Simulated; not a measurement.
**Property card for FeSe₂**

These are results of DFT LDA, scalar-relativistic, plane waves, PAW, not measurements.

Settings: cutoff 420 eV, Γ-centred mesh 8×6×10 on the computed 6-atom cell, Gaussian smearing of 0.02 eV; no spin polarisation.

The structure is relaxed at this level of theory with its symmetry kept.

```
CELL_PARAMETERS angstrom
4.68509 0.00000 0.00000
0.00000 5.64411 0.00000
0.00000 0.00000 3.51709
ATOMIC_POSITIONS crystal
Fe 0.00000 0.00000 0.00000
Fe 0.50000 0.50000 0.50000
Se 0.21933 0.36620 0.00000
Se 0.78067 0.63380 0.00000
Se 0.71933 0.13380 0.50000
Se 0.28067 0.86620 0.50000
```

Formation energy from the elements' standard states (uncorrected)?

-0.532 eV/atom.

Kohn–Sham band gap?

0.30 eV, indirect from (0.352, 0.000, 0.000) to T.

Löwdin character of the top 1 eV of the valence band?

Fe 3d 83 %, Se 4p 13 %.

Löwdin character of the lowest 1 eV of the conduction band?

Fe 3d 53 %, Se 4p 37 % (semilocal functionals without a Hubbard U place empty 3d levels too low).

Electron masses at the edge by Cartesian direction of the standard setting (m_e; degenerate bands sorted by energy; no spin-orbit coupling)?

x: 1.3, 1.3; y: 0.90, 0.90; z: 1.7, 1.7.

Hole masses at the edge by Cartesian direction of the standard setting (m_e; degenerate bands sorted by energy; no spin-orbit coupling)?

x: 0.42; y: 1.2; z: 0.60.

Bulk modulus?

148 GPa.

Its pressure derivative?

4.7.

Bader charges (e)?

Fe (2 in the cell) 0.40, Se (4 in the cell) -0.20.

A ferromagnetic start lost its moments in a first run, so spin was left out; other magnetic orders weren't tried.

Cost: 11 runs of about 27 core-minutes in all, on Arm Neoverse V1 (shared hosts).